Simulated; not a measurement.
# ZrGa3: course of a relaxation

All numbers below come from an electronic-structure code, DFT PBEsol, scalar-relativistic, plane waves, PAW. (420 eV cutoff, 10×10×4 k-mesh, Gaussian smearing of 0.10 eV, no spin polarisation)

What was changed: biaxial strain in the a-b plane, c and atoms relaxed: -2.0 %.

Command:

```bash
dft run input.yaml --threads 1 --pin off --max-ram 2560MiB --backend cpu --events-out ev --progress --plain --runs-dir out
```

Input:

```yaml
crystal:
  lattice:
    - [3.7845542204, 0.0, 0.0]
    - [0.0, 3.7845542204, 0.0]
    - [0.0, 0.0, 9.1461992319]
  atoms:
    - { symbol: Zr, position: [0.0, 0.0, 0.0] }
    - { symbol: Zr, position: [0.5, 0.5, 0.5] }
    - { symbol: Ga, position: [0.5, 0.5, 0.0] }
    - { symbol: Ga, position: [0.0, 0.5, 0.25] }
    - { symbol: Ga, position: [0.5, 0.0, 0.25] }
    - { symbol: Ga, position: [0.0, 0.0, 0.5] }
    - { symbol: Ga, position: [0.5, 0.0, 0.75] }
    - { symbol: Ga, position: [0.0, 0.5, 0.75] }
basis:
  ecutwfc: 420
kpoints:
  mp_grid: { grid: [10, 10, 4] }
hamiltonian:
  xc: pbesol
scf:
  occupations: { method: gaussian, width: 0.1 }
output:
  forces: true
  stress: true
  eigenvalues: true
relax:
  adjacent_minimum: "off"
  f_tol: 0.008
  max_steps: 40
  cell: { stress_tol: 0.015, fix: [a, b, gamma] }
```

F is the free energy. Steps run on the plane waves of an earlier cell, but the last one, and at times one on the way, on a freshly chosen basis, so a repeated geometry can differ a little in energy. The held parts of the cell keep their stress, so P needn't end at zero.

Steps:

| step | F − F(1) (eV) | largest force component (eV/Å) | V (Å³/atom) | P (GPa) |
| --- | --- | --- | --- | --- |
| 1 | 0.0000 | 0.000 | 16.375 | 3.81 |
| 2 | 0.0002 | 0.000 | 16.297 | 4.34 |
| 3 | -0.0004 | 0.000 | 16.343 | 4.02 |
| 4 | -0.0003 | 0.000 | 16.343 | 4.02 |

Relaxed structure:

```cif
data_structure
_symmetry_space_group_name_H-M 'P 1'
_symmetry_Int_Tables_number 1
_cell_length_a 3.7846
_cell_length_b 3.7846
_cell_length_c 9.1286
_cell_angle_alpha 90.000
_cell_angle_beta 90.000
_cell_angle_gamma 90.000
_cell_volume 130.75
loop_
_atom_site_label
_atom_site_type_symbol
_atom_site_fract_x
_atom_site_fract_y
_atom_site_fract_z
_atom_site_occupancy
Zr1 Zr 0.00000 0.00000 0.00000 1
Zr2 Zr 0.50000 0.50000 0.50000 1
Ga1 Ga 0.50000 0.50000 0.00000 1
Ga2 Ga 0.00000 0.50000 0.25000 1
Ga3 Ga 0.50000 0.00000 0.25000 1
Ga4 Ga 0.00000 0.00000 0.50000 1
Ga5 Ga 0.50000 0.00000 0.75000 1
Ga6 Ga 0.00000 0.50000 0.75000 1
```

Symmetry: I4/mmm, No. 139, tetragonal system. Conventional cell: a = 3.785 Å, b = 3.785 Å, c = 9.129 Å, α = 90.00°, β = 90.00°, γ = 90.00°. Around Zr (site symmetry 4/mmm) lie 12 Ga at 2.68 to 2.96 Å. Ga (site symmetry 4/mmm) has 4 Zr at 2.68 Å and 8 Ga at 2.96 Å as nearest neighbours. Around Ga (site symmetry -4m2) lie 8 Ga at 2.68 to 2.96 Å and 4 Zr at 2.96 Å.

The run converged. Time: 2.1 min on 1 thread of Arm Neoverse V2 (shared host), peak memory 0.65 GiB.